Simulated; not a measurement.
## E(M) for MnPd (P4/mmm)

```yaml
crystal:
  lattice:
    - [2.87700, 0.00000, 0.00000]
    - [0.00000, 2.87700, 0.00000]
    - [0.00000, 0.00000, 3.58500]
  atoms:
    - { symbol: Mn, position: [0.00000, 0.00000, 0.00000] }
    - { symbol: Pd, position: [0.50000, 0.50000, 0.50000] }
```

The source of the geometry is a structure as deposited in COD; atoms and cell stay fixed.

Settings: PBEsol, 10×10×8 k mesh, Fermi–Dirac smearing of 0.1 eV. PAW means the program on its default frozen-core files; LAPW is all-electron LAPW. Site moments are integrated in spheres about the atoms, whose radii differ between the methods. Start moments of the first PAW run (μB): Mn1 4.

Each run fixes M = N↑ − N↓ with two Fermi levels; the holding field B = (E_F↑ − E_F↓)/2μB is the slope of the free energy against M over μB. Energies count from each method's free run. The held moment starts on the atoms that carry the free run's moments.

The free PAW run: Site moments (μB): Mn1 3.86, Pd2 0.36. Cell moment 4.34 μB.

| M (μB/cell) | ΔF PAW (meV/cell) | ΔF LAPW (meV/cell) | B, PAW (T) | largest site moment, PAW (μB) | pressure, PAW (GPa) |
| --- | --- | --- | --- | --- | --- |
| 0.00 | +1189.9 | – | – | 0.00 | -26.1 |
| 1.08 | +1007.5 | +1005.1 | -4392 | 1.18 | -24.1 |
| 2.17 | +696.9 | – | -5403 | 2.18 | -20.0 |
| 3.03 | +398.7 | +399.0 | -6556 | 2.95 | -14.4 |
| 3.69 | +150.7 | – | -6059 | 3.46 | -9.6 |
| 4.77 | +107.3 | +107.2 | +8414 | 4.06 | -1.0 |
| 5.20 | +414.4 | +414.2 | +17497 | 4.22 | 3.1 |
| 5.85 | +1323.7 | +1323.4 | +30935 | 4.42 | 11.2 |

Against an unpolarised PAW run, spin polarisation gains 594.9 meV per atom; the pressure goes from -26.1 to -4.9 GPa, the usual magnetovolume effect: the magnetic state wants the larger volume.

Fit ΔF = E₀ + a₂M² + a₄M⁴ to the PAW points up to M = 5.20 μB, leaving out M = 1.08. What does the fit give, and how well does it predict the point left out?

E₀ = +1205.3 meV, a₂ = -124.16 meV/μB², a₄ = +3.455 meV/μB⁴, with a worst miss of 61.7 meV. At M = 1.08 it gives +1065.2 meV against the computed +1007.5. Since a₂ < 0 the minimum lies at M₀ = √(−a₂/2a₄) = 4.24 μB, against 4.34 μB from the free run.

Separate runs put a uniform field on the spins (g = 2):

| field (T) | M PAW (μB/cell) | M LAPW (μB/cell) |
| --- | --- | --- |
| 300 | 4.352 | 4.352 |
| 600 | 4.369 | 4.369 |

The rows needn't lie on one branch: at M = 0 the run is unmagnetised, so slopes across such rows needn't follow B.

The PAW files were made with PBE; the program remakes their cores once for the run's functional and then keeps them frozen. The runs typed with the search for lower states off end where their start leads. These are results for the start and cell typed. The real compound can order otherwise, in a larger cell, or not at all, since semilocal functionals at zero temperature often overstate magnetism.

Run times: 20 timed runs behind this (inputs of 2 atoms) needed 3.7 to 68 s of wall time each (median 11 s), on one thread of Arm Neoverse V2. Launch command: `dft run input.yaml --threads 1 --pin off --max-ram 3072MiB --backend cpu --events-out ev --progress --plain --runs-dir out`. The hosts were shared with other jobs. The program was a development build.
